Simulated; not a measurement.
## ZnSe: moving Se off its site

ZnSe, F-43m, a = 5.668 Å (as given, not relaxed at this level: -0.1 GPa). The program: r2SCAN, PAW, 500 eV, Γ-centred 8×8×8 mesh on 2 atoms, Gaussian smearing 0.05 eV; no spin polarisation.

```
Zn Se
1.0
     0.00000    2.83380    2.83380
     2.83380    0.00000    2.83380
     2.83380    2.83380    0.00000
Zn Se
1 1
Direct
  0.00000 0.00000 0.00000
  0.75000 0.75000 0.75000
```

Atom 2 (Se) moves by x along the unit vector (0.000, -0.707, -0.707), with its periodic images; all else is held. y is the free energy of the cell over the start, F the force along the path summed over the moved atoms. Symmetry makes y even in x.

| x (Å) | y (meV) | F (eV/Å) |
| --- | --- | --- |
| -0.200 | ? | ? |
| -0.100 | 27.6 | 0.56 |
| 0.000 | 0.0 | 0.00 |
| 0.025 | 1.7 | -0.14 |
| 0.050 | 6.9 | -0.27 |
| 0.075 | 15.5 | -0.41 |
| 0.125 | 43.2 | -0.70 |
| 0.150 | 62.6 | -0.85 |
| 0.175 | 85.7 | -1.00 |

Task: Fit y = c2 x² + c4 x⁴ to the energies of the other rows, give the force constant, and predict energy and force of the missing row.

Result: Least squares on the rows shown. y = 2738 x² + 1966 x⁴. The force constant is 2 c2 = 5.48 eV/Å² (for all images moving together, not for a lone atom). With two atoms in a cubic cell this is the optical mode at Γ without the LO field: ω = 521.5 √(2 c2/μ) = 204 cm⁻¹ for μ = 35.77 u. The force −dy/dx at the missing row is 1.16 eV/Å (computed 1.16). At x = -0.200 the fit asked for gives 112.7 meV. The run gave 112.7 meV, the same to the digits shown.

Run times: 9 of the runs behind this (r2SCAN single point; inputs of 2 atoms) took 5.4 to 15 s of wall time each (median 11 s), on one thread of Intel Xeon 6975P-C (Granite Rapids) or Intel Xeon Platinum 8259CL (Skylake/Cascade Lake). Launch command: `dft run input.yaml --threads 1 --pin off --max-ram 2560MiB --backend cpu --events-out ev --progress --plain --runs-dir out`. The hosts were shared, and the program was a development build.
